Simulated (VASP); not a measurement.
# ThSO: X-ray absorption with a core hole, part 2 of 4

What does the core hole do to the absorption edge in ThSO? The cell has space group P4/nmm. The start is a cell from a database of measured crystal structures.

VASP 6.6.1, plane waves and PAW; the level of theory is named at each step.

So far: Starting point; Supercell without a hole.

## Step 2: Supercell without a hole (continued)

Level of this step: LDA; plane waves and PAW (O, Th, S, O) (VASP).

Parts of OUTCAR (step 2):

```text
ion  position               nearest neighbor table
   1  0.250  0.250  0.000-   3 2.40   5 2.40  10 2.40  14 2.40
   2  0.250  0.000  0.400-  34 2.40  36 2.40  42 2.40  46 2.40  26 2.99  28 2.99  30 2.99  32 2.99
                            18 3.02
   3  0.250  0.000  0.900-   1 2.40  35 2.40  41 2.40  45 2.40  33 2.99  27 2.99  29 2.99  31 2.99
                            19 3.02
   4  0.250  0.500  0.400-  34 2.40  36 2.40  44 2.40  48 2.40  26 2.99  28 2.99  30 2.99  32 2.99
                            20 3.02
   5  0.250  0.500  0.900-   1 2.40  35 2.40  43 2.40  47 2.40  33 2.99  27 2.99  29 2.99  31 2.99
                            21 3.02
   6  0.750  0.000  0.400-  38 2.40  40 2.40  42 2.40  46 2.40  26 2.99  28 2.99  30 2.99  32 2.99
                            22 3.02
   7  0.750  0.000  0.900-  37 2.40  39 2.40  41 2.40  45 2.40  27 2.99  29 2.99  31 2.99  33 2.99
                            23 3.02
   8  0.750  0.500  0.400-  38 2.40  40 2.40  44 2.40  48 2.40  26 2.99  28 2.99  30 2.99  32 2.99
                            24 3.02
   9  0.750  0.500  0.900-  37 2.40  39 2.40  43 2.40  47 2.40  27 2.99  29 2.99  31 2.99  33 2.99
                            25 3.02
  10  0.000  0.250  0.100-   1 2.40  37 2.40  41 2.40  43 2.40  24 2.99  18 2.99  20 2.99  22 2.99
                            26 3.02
  11  0.000  0.250  0.600-  34 2.40  38 2.40  42 2.40  44 2.40  19 2.99  21 2.99  23 2.99  25 2.99
                            27 3.02
  12  0.000  0.750  0.100-  35 2.40  39 2.40  41 2.40  43 2.40  18 2.99  20 2.99  22 2.99  24 2.99
                            28 3.02
  13  0.000  0.750  0.600-  36 2.40  40 2.40  42 2.40  44 2.40  19 2.99  21 2.99  23 2.99  25 2.99
                            29 3.02
  14  0.500  0.250  0.100-   1 2.40  37 2.40  45 2.40  47 2.40  24 2.99  18 2.99  20 2.99  22 2.99
                            30 3.02
  15  0.500  0.250  0.600-  34 2.40  38 2.40  46 2.40  48 2.40  19 2.99  21 2.99  23 2.99  25 2.99
                            31 3.02
  16  0.500  0.750  0.100-  35 2.40  39 2.40  45 2.40  47 2.40  18 2.99  20 2.99  22 2.99  24 2.99
                            32 3.02
  17  0.500  0.750  0.600-  36 2.40  40 2.40  46 2.40  48 2.40  19 2.99  21 2.99  23 2.99  25 2.99
                            33 3.02
  18  0.250  0.000  0.176-  10 2.99  12 2.99  14 2.99  16 2.99   2 3.02
  19  0.250  0.000  0.676-  11 2.99  13 2.99  15 2.99  17 2.99   3 3.02
  20  0.250  0.500  0.176-  10 2.99  12 2.99  14 2.99  16 2.99   4 3.02
  21  0.250  0.500  0.676-  11 2.99  13 2.99  15 2.99  17 2.99   5 3.02
  22  0.750  0.000  0.176-  10 2.99  12 2.99  14 2.99  16 2.99   6 3.02
  23  0.750  0.000  0.676-  11 2.99  13 2.99  15 2.99  17 2.99   7 3.02
  24  0.750  0.500  0.176-  10 2.99  12 2.99  14 2.99  16 2.99   8 3.02
  25  0.750  0.500  0.676-  11 2.99  13 2.99  15 2.99  17 2.99   9 3.02
  26  0.000  0.250  0.324-   2 2.99   4 2.99   6 2.99   8 2.99  10 3.02
  27  0.000  0.250  0.824-   3 2.99   5 2.99   7 2.99   9 2.99  11 3.02
  28  0.000  0.750  0.324-   2 2.99   4 2.99   6 2.99   8 2.99  12 3.02
  29  0.000  0.750  0.824-   3 2.99   5 2.99   7 2.99   9 2.99  13 3.02
  30  0.500  0.250  0.324-   2 2.99   4 2.99   6 2.99   8 2.99  14 3.02
  31  0.500  0.250  0.824-   3 2.99   5 2.99   7 2.99   9 2.99  15 3.02
  32  0.500  0.750  0.324-   2 2.99   4 2.99   6 2.99   8 2.99  16 3.02
  33  0.500  0.750  0.824-   3 2.99   5 2.99   7 2.99   9 2.99  17 3.02
  34  0.250  0.250  0.500-   2 2.40   4 2.40  11 2.40  15 2.40
  35  0.250  0.750  0.000-   3 2.40   5 2.40  12 2.40  16 2.40
  36  0.250  0.750  0.500-   2 2.40   4 2.40  13 2.40  17 2.40
  37  0.750  0.250  0.000-   7 2.40   9 2.40  10 2.40  14 2.40
  38  0.750  0.250  0.500-   6 2.40   8 2.40  11 2.40  15 2.40
  39  0.750  0.750  0.000-   7 2.40   9 2.40  12 2.40  16 2.40
[...]
47  0.500  0.500  0.000-   5 2.40   9 2.40  14 2.40  16 2.40
  48  0.500  0.500  0.500-   4 2.40   8 2.40  15 2.40  17 2.40

  LATTYP: Found a simple tetragonal cell.
 ALAT       =     7.9260000000
 C/A-ratio  =     1.7022457734

 Subroutine GETGRP returns: Found  8 space group operations
 (whereof  2 operations were pure point group operations)

The static configuration has the point symmetry C_2 .
 The point group associated with its full space group is D_2d.

 Found      6 irreducible k-points:

   k-points           NKPTS =      6   k-points in BZ     NKDIM =      6   number of bands    NBANDS=    232

   dimension x,y,z NGX =    54 NGY =   54 NGZ =   90
   dimension x,y,z NGXF=   108 NGYF=  108 NGZF=  180

   ENCUT  =  400.0 eV  29.40 Ry    5.42 a.u.  12.93 12.93 22.00*2*pi/ulx,y,z

   NELECT =     384.0000    total number of electrons

 k-points in reciprocal lattice and weights: Automatic mesh
   0.00000000  0.00000000  0.00000000       0.125
   0.50000000  0.00000000  0.00000000       0.250
   0.50000000  0.50000000  0.00000000       0.125
   0.00000000  0.00000000  0.50000000       0.125
   0.50000000  0.00000000  0.50000000       0.250
   0.50000000  0.50000000  0.50000000       0.125

 the core state eigenenergies are
   1-  1s   -499.3706
   2-  1s-109980.8976  2s -20378.7025  2p -17040.2992  3s  -5097.2276  3p  -4165.8081
       3d  -3333.5399  4s  -1271.1704  4p   -966.8004  4d   -652.1391  4f   -315.2440
       5s   -268.6769  5p   -175.9833  5d    -76.3984
   3-  1s-109980.8975  2s -20378.7023  2p -17040.2991  3s  -5097.2274  3p  -4165.8080
       3d  -3333.5398  4s  -1271.1702  4p   -966.8003  4d   -652.1389  4f   -315.2439
       5s   -268.6768  5p   -175.9832  5d    -76.3983
   4-  1s-109980.8976  2s -20378.7025  2p -17040.2992  3s  -5097.2276  3p  -4165.8081
       3d  -3333.5399  4s  -1271.1704  4p   -966.8004  4d   -652.1391  4f   -315.2440
       5s   -268.6769  5p   -175.9833  5d    -76.3984
   5-  1s-109980.8975  2s -20378.7023  2p -17040.2991  3s  -5097.2274  3p  -4165.8080
       3d  -3333.5398  4s  -1271.1702  4p   -966.8003  4d   -652.1389  4f   -315.2439
       5s   -268.6768  5p   -175.9832  5d    -76.3983
   6-  1s-109980.8976  2s -20378.7024  2p -17040.2992  3s  -5097.2275  3p  -4165.8081
       3d  -3333.5399  4s  -1271.1703  4p   -966.8003  4d   -652.1390  4f   -315.2440
       5s   -268.6769  5p   -175.9832  5d    -76.3984
   7-  1s-109980.8975  2s -20378.7024  2p -17040.2991  3s  -5097.2275  3p  -4165.8080
       3d  -3333.5399  4s  -1271.1703  4p   -966.8003  4d   -652.1390  4f   -315.2439
       5s   -268.6768  5p   -175.9832  5d    -76.3984
   8-  1s-109980.8976  2s -20378.7024  2p -17040.2992  3s  -5097.2275  3p  -4165.8081
       3d  -3333.5399  4s  -1271.1703  4p   -966.8003  4d   -652.1390  4f   -315.2440
       5s   -268.6769  5p   -175.9832  5d    -76.3984
[...]
3d  -3333.5399  4s  -1271.1703  4p   -966.8003  4d   -652.1390  4f   -315.2440
       5s   -268.6769  5p   -175.9832  5d    -76.3984
  14-  1s-109980.8975  2s -20378.7023  2p -17040.2991  3s  -5097.2274  3p  -4165.8080
       3d  -3333.5398  4s  -1271.1702  4p   -966.8003  4d   -652.1389  4f   -315.2439
       5s   -268.6768  5p   -175.9832  5d    -76.3983
  15-  1s-109980.8976  2s -20378.7025  2p -17040.2992  3s  -5097.2276  3p  -4165.8081
       3d  -3333.5399  4s  -1271.1704  4p   -966.8004  4d   -652.1391  4f   -315.2440
       5s   -268.6769  5p   -175.9833  5d    -76.3984
  16-  1s-109980.8975  2s -20378.7024  2p -17040.2991  3s  -5097.2275  3p  -4165.8080
       3d  -3333.5399  4s  -1271.1703  4p   -966.8003  4d   -652.1390  4f   -315.2439
       5s   -268.6768  5p   -175.9832  5d    -76.3984
  17-  1s-109980.8976  2s -20378.7024  2p -17040.2992  3s  -5097.2275  3p  -4165.8081
       3d  -3333.5399  4s  -1271.1703  4p   -966.8003  4d   -652.1390  4f   -315.2440
       5s   -268.6769  5p   -175.9832  5d    -76.3984
  18-  1s  -2391.1943  2s   -197.4752  2p   -142.2262
  19-  1s  -2391.1944  2s   -197.4752  2p   -142.2262
  20-  1s  -2391.1943  2s   -197.4752  2p   -142.2262
  21-  1s  -2391.1944  2s   -197.4752  2p   -142.2262
  22-  1s  -2391.1943  2s   -197.4751  2p   -142.2262
  23-  1s  -2391.1944  2s   -197.4752  2p   -142.2262
[...]
47-  1s   -499.3706
  48-  1s   -499.3705

 E-fermi :   6.7739

 k-point     1 :       0.0000    0.0000    0.0000
  band No.  band energies     occupation
    ...
    188       5.7411      2.00000
    189       5.7411      2.00000
    190       6.3338      2.00000
    191       6.3338      2.00000
    192       6.5110      2.00000
    193       7.3377      0.00000
    194       8.0480      0.00000
    195       8.0804      0.00000
    196       8.7873      0.00000
    197       9.3052      0.00000
    ...

 k-point     2 :       0.5000    0.0000    0.0000
  band No.  band energies     occupation
    ...
    188       5.5296      2.00000
    189       5.9010      2.00000
    190       5.9010      2.00000
    191       6.0481      2.00000
    192       6.0481      2.00000
    193       8.4803      0.00000
    194       8.4803      0.00000
    195       8.7451      0.00000
    196       8.7451      0.00000
    197       8.8726      0.00000
    ...

 k-point     3 :       0.5000    0.5000    0.0000
  band No.  band energies     occupation
    ...
    188       5.7202      2.00000
    189       5.7751      2.00000
    190       5.7751      2.00000
    191       5.7751      2.00000
    192       5.7751      2.00000
    193       9.0251      0.00000
    194       9.0251      0.00000
    195       9.0251      0.00000
    196       9.0251      0.00000
    197       9.2535      0.00000
    ...

  Total      -36.1746720    -36.1746720    -38.4909137      0.0000000      0.0000000      0.0000000
  in kB      -68.3802551    -68.3802551    -72.7586001      0.0000000      0.0000000      0.0000000
  external PRESSURE =     -69.8397034 kB  Pullay stress =       0.0000000 kB

  energy-cutoff  :      400.00
  volume of cell :      847.59
      direct lattice vectors                 reciprocal lattice vectors
     7.926000000  0.000000000  0.000000000     0.126167045  0.000000000  0.000000000
     0.000000000  7.926000000  0.000000000     0.000000000  0.126167045  0.000000000
     0.000000000  0.000000000 13.492000000     0.000000000  0.000000000  0.074117996

 POSITION                                       TOTAL-FORCE (eV/Angst)
 -----------------------------------------------------------------------------------
      1.98150      1.98150      0.00000        -0.000000      0.000000      0.000000
      1.98150      0.00000      5.39680        -0.000000     -0.000038      0.347768
      1.98150      0.00000     12.14280        -0.000000     -0.000044      0.347661
      1.98150      3.96300      5.39680        -0.000000      0.000038      0.347768
      1.98150      3.96300     12.14280        -0.000000      0.000044      0.347661
      5.94450      0.00000      5.39680        -0.000000     -0.000013      0.347870
      5.94450      0.00000     12.14280        -0.000000     -0.000057      0.347795
      5.94450      3.96300      5.39680        -0.000000      0.000013      0.347870
      5.94450      3.96300     12.14280        -0.000000      0.000057      0.347795
      0.00000      1.98150      1.34920        -0.000044      0.000000     -0.347661
      0.00000      1.98150      8.09520        -0.000038      0.000000     -0.347768
      0.00000      5.94450      1.34920        -0.000057      0.000000     -0.347795
      0.00000      5.94450      8.09520        -0.000013      0.000000     -0.347870
      3.96300      1.98150      1.34920         0.000044      0.000000     -0.347661
      3.96300      1.98150      8.09520         0.000038      0.000000     -0.347768
      3.96300      5.94450      1.34920         0.000057      0.000000     -0.347795
      3.96300      5.94450      8.09520         0.000013      0.000000     -0.347870
      1.98150      0.00000      2.38134        -0.000000     -0.000023      0.444404
      1.98150      0.00000      9.12734        -0.000000      0.000007      0.444270
      1.98150      3.96300      2.38134        -0.000000      0.000023      0.444404
      1.98150      3.96300      9.12734        -0.000000     -0.000007      0.444270
      5.94450      0.00000      2.38134        -0.000000     -0.000005      0.444402
      5.94450      0.00000      9.12734        -0.000000      0.000008      0.444289
      5.94450      3.96300      2.38134        -0.000000      0.000005      0.444402
      5.94450      3.96300      9.12734        -0.000000     -0.000008      0.444289
      0.00000      1.98150      4.36466         0.000007      0.000000     -0.444270
      0.00000      1.98150     11.11066        -0.000023      0.000000     -0.444404
      0.00000      5.94450      4.36466         0.000008      0.000000     -0.444289
      0.00000      5.94450     11.11066        -0.000005      0.000000     -0.444402
      3.96300      1.98150      4.36466        -0.000007      0.000000     -0.444270
      3.96300      1.98150     11.11066         0.000023      0.000000     -0.444404
      3.96300      5.94450      4.36466        -0.000008      0.000000     -0.444289
      3.96300      5.94450     11.11066         0.000005      0.000000     -0.444402
      1.98150      1.98150      6.74600        -0.000000      0.000000      0.000000
      1.98150      5.94450      0.00000        -0.000000      0.000000      0.000027
      1.98150      5.94450      6.74600        -0.000000      0.000000      0.000002
      5.94450      1.98150      0.00000        -0.000000      0.000000     -0.000027
      5.94450      1.98150      6.74600        -0.000000      0.000000     -0.000002
      5.94450      5.94450      0.00000        -0.000000      0.000000      0.000000
      5.94450      5.94450      6.74600        -0.000000      0.000000      0.000000
      0.00000      0.00000      0.00000        -0.000010     -0.000010      0.000000
      0.00000      0.00000      6.74600         0.000008      0.000008      0.000000
      0.00000      3.96300      0.00000        -0.000010      0.000010      0.000000
      0.00000      3.96300      6.74600         0.000008     -0.000008      0.000000
      3.96300      0.00000      0.00000         0.000010     -0.000010      0.000000
      3.96300      0.00000      6.74600        -0.000008      0.000008      0.000000
      3.96300      3.96300      0.00000         0.000010      0.000010      0.000000
      3.96300      3.96300      6.74600        -0.000008     -0.000008      0.000000
 -----------------------------------------------------------------------------------
    total drift:                                0.000000      0.000000     -0.000000

  FREE ENERGIE OF THE ION-ELECTRON SYSTEM (eV)
  ---------------------------------------------------
  free  energy   TOTEN  =      -451.3485969919 eV

  energy  without entropy=     -451.3485969919  energy(sigma->0) =     -451.34859699

[... 3 further parts left out ...]
```

These are scalar-relativistic Kohn-Sham levels of the ground state, with no core hole, so they are not binding energies. The PAW data sets were made with PBE, a small mismatch for LDA.

This step gave:

* free energy (TOTEN): -451.3486 eV
* Fermi energy: 6.774 eV
* pressure: -6.984 GPa

The two shallowest core shells; atoms whose shallowest level rounds to another's at 0.01 eV are left out. Core levels, by row:

```csv
atom,shell,level below the valence-band top (eV)
O1,1s,505.9
Th2,5p,182.5
Th2,5d,82.91
S18,2s,204
S18,2p,148.7
```

Wall times in the study that this comes from, which may hold more runs than are used here (VASP, LDA, ThSO, 48 atoms, k-mesh 2×2×2, cutoff 400 eV), all on 8 MPI ranks of AMD EPYC 7R43 (Zen 3), shared host:

| run | wall time |
| --- | --- |
| SCF | 10 min |
| SCF and core-level spectrum, with a core hole | 20 min |
| SCF and core-level spectrum | 23 min |

[end of part 2 of 4]

[Lines on the potential files, build, host, timing and source positions are cut from VASP's logs without a mark.]

[Logs are printed without paths, hosts, clocks, repeated set-up lines and the standing remarks that a program may print on its own settings, such as how far it seeks lower states.]

[Hosts, paths, dates, database ids (printed as entryN), source tags and the programs' standing remarks are cut or masked in the printed files.]
